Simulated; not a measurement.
# CsBr: the effect of functional

The system is CsBr.

```
Cs Br
1.0
     4.23732    0.00000    0.00000
     0.00000    4.23732    0.00000
     0.00000    0.00000    4.23732
Cs Br
1 1
Direct
  0.00000 0.00000 0.00000
  0.50000 0.50000 0.50000
```

The cell comes from a database or a generator and needn't be the stable form of this composition.

The cell isn't the ideal one: volume scaled by 0.94.

Alike in all runs:

```yaml
Program: an electronic-structure code
Task: single point
Potentials_or_basis: all-electron LAPW, scalar-relativistic
Cutoff: 104 eV (chosen from the basis error)
Basis_error_allowed: 0.001 eV/atom
k_mesh: 6 × 6 × 6
Occupations: fermi-dirac, width 0.05 eV
Spin: no spin polarisation
```

**Question.** One run gave: gap on the mesh 5.36 eV; pressure 1.1 GPa. Which functional did it use?
A. PBEsol
B. r2SCAN
C. LDA

**Answer.** B.

| functional | gap on the mesh (eV) | pressure (GPa) |
| --- | --- | --- |
| LDA | 4.26 | -1.2 |
| PBEsol | 4.46 | 0.1 |
| r2SCAN | 5.36 | 1.1 |

Caveats: spin-orbit coupling is left out, which moves the levels of the heavy elements.

A k mesh can miss the band edges.

Runs at the PBE level aren't shown here.

Wall time of the runs with 2 atoms in the input: LDA single point, 5.3 s; PBEsol single point, 6 s; r2SCAN single point, 7.6 s. They ran on one thread of Intel Xeon at 2.7 GHz. This isn't a like-for-like benchmark. The hosts were shared, and the program was a development build.
